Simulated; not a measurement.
Runs of the program on Sb. It takes space group Pm-3m (No. 221, cubic). Conventional cell: a = 3.160 Å, b = 3.160 Å, c = 3.160 Å, α = 90.00°, β = 90.00°, γ = 90.00°. Sb (site symmetry m-3m) has 6 Sb at 3.16 Å as nearest neighbours. This isn't the form of Sb at room conditions, which is rhombohedral.

| task | level | potentials or basis | spin | cell | k mesh | cutoff (eV) | smearing | driver | optimizer | fmax | steps | filter | other keys | mesh quality | gap on the mesh (eV) | pressure (GPa) | relaxed volume (Å³/atom) |
| --- | --- | --- | --- | --- | --- | --- | --- | --- | --- | --- | --- | --- | --- | --- | --- | --- | --- |
| single point | PBEsol | built-in PAW | off | cell strained at random at fixed volume | 6 × 7 × 7 | 420 | fermi-dirac 0.1 eV | calculator | - | - | - | - | - | not flagged | - | -4.8 | - |
| relaxation of cell and atoms | RPBE+D3(BJ)+ATM | PseudoDojo stringent | SOC, no magnetisation | relaxed | 6 × 6 × 6 | 1361 | methfessel-paxton 0.1 eV | calculator | LBFGS | 0.02 | 30 | FrechetCellFilter | scf.mixing.preconditioner = kerker; basis.ecutrho_ratio = 9 | not flagged | - | 0.0 | 23.33 |
| single point | PBE+D3(BJ) | SPMS NC | off | cell strained at random at fixed volume | 7 × 7 × 6 | 653 | methfessel-paxton 0.05 eV | calculator | - | - | - | - | - | not flagged | - | -4.8 | - |
| density of states | LDA+D4 | built-in PAW | off | as given | 5 × 5 × 5 | 420 | fermi-dirac 0.025 eV | chain | - | - | - | - | scf.mixing.algorithm = broyden; scf.mixing.beta = 0.1 | coarse | none | -8.2 | - |
| relaxation of cell and atoms | LDA | JTH PAW LDA | off | relaxed from: volume scaled by 1.04 | 8 × 8 × 8 | 1950 | tetrahedron | chain | - | - | - | - | accuracy = medium; scf.occupations.width = left out; … | not flagged | none | 0.0 | 27.89 |
| ladder of functionals | BLYP | built-in PAW | SOC, no magnetisation | as given | 8 × 8 × 8 | 420 | fermi-dirac 0.1 eV | - | - | - | - | - | - | not flagged | none | 1.9 | - |
| ladder of functionals | BLYP | built-in PAW | SOC, no magnetisation | as given | 8 × 8 × 8 | 420 | fermi-dirac 0.1 eV | chain | - | - | - | - | - | not flagged | none | 1.9 | - |
| band structure | LDA | PseudoDojo standard | SOC, no magnetisation | as given | 8 × 8 × 8 | 1088 | tetrahedron | chain | - | - | - | - | - | not flagged | none | (a) | - |

Question: Fill in the values left out.

Answer: (a) -5.9.

Caveats: some runs use coarse meshes; the thresholds are loose for stress (some runs); the potentials were made for another functional, which shifts forces and pressure (some runs); with tetrahedron occupations forces and stress needn't match the slope of the energy (some runs); the volume moved by over 15 % (some runs); pairwise dispersion overbinds metals, which lowers pressure and volume (some runs); the dispersion damping was fitted for another functional or another form of the correction (some runs); the PAW data sets come from PBE, with cores solved anew for the run's functional, which leaves a small shift of forces and pressure (some runs).

A k mesh can miss the band edges, and rows without SOC leave out spin-orbit coupling on Sb.

A gap of «none» marks a metal or a gap under the smearing width.

The runs don't all hold the same shells in valence.

Time and hardware: 8 timed runs behind this took 1.6 to 32 s of wall time each (median 3.4 s), on 2 threads of Arm Neoverse V1. For example: PBEsol single point, 2.7 s; PBE+D3(BJ) single point, 3.4 s; LDA cell relaxation, 16 s; LDA band structure with spin-orbit coupling, 19 s. The times give a sense of scale, and aren't a controlled comparison. The hosts were shared, so the times are rough. The program was a development build.
